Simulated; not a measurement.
# Cd: other elements on the same sites

All numbers below come from DFT PBEsol, scalar-relativistic, plane waves, PAW. Run with 420 eV cutoff, 18×18×8 k-mesh, Gaussian smearing of 0.10 eV, no spin polarisation.

The relaxed crystal:

```
Cd
1.0
     2.94421    0.00000    0.00000
    -1.47211    2.54976    0.00000
     0.00000    0.00000    5.61031
Cd
2
Direct
  0.33333 0.66667 0.25000
  0.66667 0.33333 0.75000
```

Each substitution replaces an element on all its sites; cell and atoms are then relaxed within the symmetry of the start. The crystals needn't be the stable forms of their compositions. Lengths are those of the primitive cell. Mesh and smearing follow each crystal's size and gap, and collinear spin was kept, from parallel moments, in Co alone; the others ran without spin polarisation.

Energies of formation count from the elements' standard states in the same functional (gases as molecules, bromine and mercury as crystals, carbon as graphite, phosphorus as black phosphorus), at zero temperature and without zero-point motion.

Spin-orbit coupling is left out, which matters for the bands and energies of heavy elements.

Alkali and heavier alkaline-earth metals are so soft that the uneven stress left by the relaxation (up to 0.04 GPa here) can hold the cell's axes a few per cent from the minimum, so a small departure from a more symmetric cell means little.

```
formula V (Å³/atom) a (Å) b (Å) c (Å) gap (eV) space group  ΔH_f (eV/atom) moment (μB/cell)
     Cd        21.06  2.944  2.944  5.610     metal P6_3/mmc (194)          -0.004              0.00
```

Question: Predict the relaxed crystal after Cd→Ag.

Answer: Ag: the volume per atom falls by 4.35 Å³ to 16.70 Å³ (-20.7 %), it is a metal, the formation energy is 0.010 eV/atom against -0.004 before, space group P6_3/mmc (194).

Question: What does Cd→Pb do to the volume, the gap and the stability?

Answer: Pb: the volume per atom rises by 8.84 Å³ to 29.89 Å³ (+42.0 %), it is a metal, the formation energy is 0.012 eV/atom against -0.004 before, space group P6_3/mmc (194).

Question: After Cd→Sn, what comes out?

Answer: Sn: the volume per atom rises by 5.20 Å³ to 26.26 Å³ (+24.7 %), it is a metal, the formation energy is 0.022 eV/atom against -0.004 before, space group P6_3/mmc (194).

Question: After Cd→Sr, what comes out?

Answer: Sr: the volume per atom increases by 31.50 Å³ to 52.56 Å³ (+149.6 %), it is a metal, the formation energy is 0.005 eV/atom against -0.004 before, space group P6_3/mmc (194).

Question: After Cd→Co, what comes out?

Answer: Co: the volume per atom decreases by 10.69 Å³ to 10.37 Å³ (-50.7 %), it is a metal, the formation energy is -0.001 eV/atom against -0.004 before, space group P6_3/mmc (194), moment 3.15 μB a cell.

Question: Predict the relaxed crystal after Cd→Fe.

Answer: Fe: the volume per atom decreases by 11.24 Å³ to 9.81 Å³ (-53.4 %), it is a metal, the formation energy is -0.027 eV/atom against -0.004 before, space group P6_3/mmc (194).

Timing: 14 of the runs behind this took 1.3 to 60 s of wall time each (median 25 s), on 1 to 4 threads of Arm Neoverse V1 (where recorded). Launch command of the longest: `dft run input.yaml --threads 1 --pin off --max-ram 2560MiB --backend cpu --events-out ev --progress --plain --runs-dir out`. Some hosts were shared, and the program was a development build.
